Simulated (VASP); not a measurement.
AlP:

```xyz
2
Lattice="0.0000 2.7255 2.7255 2.7255 0.0000 2.7255 2.7255 2.7255 0.0000" Properties=species:S:1:pos:R:3 pbc="T T T"
P     4.0882    4.0882    4.0882
Al    0.0000    0.0000    0.0000
```

Base run:

| Quantity | Value |
| --- | --- |
| Program | VASP 6.6.1 |
| Functional | HSE06 |
| Potentials or basis | VASP PAW PBE potentials, release 64 (P, Al) |
| Cutoff | 520 eV |
| k mesh | 6 × 6 × 6 |
| Occupations | gaussian, width 0.02 eV |
| Spin | no spin polarisation |

Its results: band gap on the k mesh 2.28 eV, indirect (least direct gap 4.29 eV); pressure 1.0 GPa.

The run is repeated on the same cell with these changes: functional from HSE06 to PBE0. What comes out?

Band gap on the k mesh 2.94 eV, indirect (least direct gap 4.96 eV); pressure 0.9 GPa.

Caveats: the PAW data sets were made with another functional, which shifts forces and pressure a little.

Wall-clock times with 2 atoms in the input: PBE0 band structure, 3.4 min; HSE06 band structure, 3.7 min. They ran on 4 MPI ranks of Intel Xeon Platinum 8488C (Sapphire Rapids). This isn't a like-for-like benchmark. The hosts were shared with other jobs.
